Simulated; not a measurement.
Elastic constants of ZrPt3 at 2 GPa (stress–strain coefficients): input and output

All numbers below come from DFT PBEsol, scalar-relativistic, plane waves, PAW.

Launched with:
```bash
dft run input.yaml --threads 1 --pin off --max-ram 3072MiB --backend cpu --events-out ev --progress --plain --runs-dir out
```

Input (bare energies are in eV):
```yaml
crystal:
  lattice:
    - [3.9866891057, 0.0, 0.0]
    - [0.0, 3.9866891057, 0.0]
    - [0.0, 0.0, 3.9866891057]
  atoms:
    - { symbol: Zr, position: [0.0, 0.0, 0.0] }
    - { symbol: Pt, position: [0.0, 0.5, 0.5] }
    - { symbol: Pt, position: [0.5, 0.0, 0.5] }
    - { symbol: Pt, position: [0.5, 0.5, 0.0] }
basis:
  ecutwfc: 420
kpoints:
  mp_grid: { grid: [10, 10, 10] }
hamiltonian:
  xc: pbesol
scf:
  occupations: { method: fermi_dirac, width: 0.15 }
output:
  forces: true
  stress: true
  eigenvalues: true
elastic:
  mode: relaxed_ion
  amplitude: 0.005
  stencil: two_point
```

From the output:
```
--- Elastic constants: 2 strain directions × 2 members + reference (group order 48) ---
  dense FFT box of the reference and of every strained cell: 27×27×27
  strains applied: 11, 23; error gains: componentwise 1.00 (the most a stress slope's error grows in a printed constant), spectral 1.73 (1 for all six strains in a standard setting)
  C = ∂σ_k/∂η_j (tension-positive GPa; Voigt order 11 22 33 23 13 12):
       387.397    195.026    195.026     -0.000     -0.000     -0.000
       195.026    387.397    195.026     -0.000     -0.000     -0.000
       195.026    195.026    387.397     -0.000     -0.000     -0.000
        -0.000     -0.000     -0.000    140.487      0.000      0.000
         0.000      0.000     -0.000      0.000    140.487      0.000
         0.000     -0.000     -0.000      0.000      0.000    140.487
  reference stress σ⁰ (GPa):     -2.003     -2.003     -2.003     -0.000     -0.000     -0.000
  C* (energy form; C + prestress term) asymmetry max|C*_kj − C*_jk| = 8.527e-14 GPa — a small one proves nothing (zero by symmetry where the batch's group is 432, −43m or m−3m); a large one is finite-difference/SCF noise where every solve ...
  moduli (Voigt/Reuss/Hill, GPa): K = 259.15/259.15/259.15   G = 122.77/118.63/120.70   E = 313.44   ν = 0.298
  mechanically stable: yes (min eigenvalue of sym C = 140.49 GPa)
  strain η (Voigt 11):  stress-route row diagonal C_11 = 387.40 GPa, energy-path curvature d²(F+E_count+ΔE)/dδ²/Ω₀ = 387.39 GPa
         δ    σ_11 (GPa) F (eV) n_scf n_hpsi n_pw
    -5.000e-3      -3.9670      -41284.3324082      10   91279   1261   relax 0 steps, max|allowed force component| 1.32e-29 eV/Å
     5.000e-3      -0.0930      -41284.3403648       6   70328   1263   relax 0 steps, max|allowed force component| 1.59e-29 eV/Å
  strain η (Voigt 23):  stress-route row diagonal C_44 = 140.49 GPa, energy-path curvature d²(F+E_count+ΔE)/dδ²/Ω₀ = 141.47 GPa
         δ    σ_23 (GPa) F (eV) n_scf n_hpsi n_pw
    -5.000e-3      -0.7024      -41284.3375997       8  130657   1259   relax 0 steps, max|allowed force component| 4.18e-29 eV/Å
     5.000e-3       0.7024      -41284.3375997       7  107333   1259   relax 0 steps, max|allowed force component| 2.37e-30 eV/Å
```

Time: 82 s on 1 thread of Arm Neoverse V2, with other jobs on the host, peak memory 0.63 GiB.

In a metal, frequencies and elastic constants depend on the k mesh and the smearing, soft modes and shear constants most. Spin–orbit coupling is left out, which can shift energies with elements as heavy as these.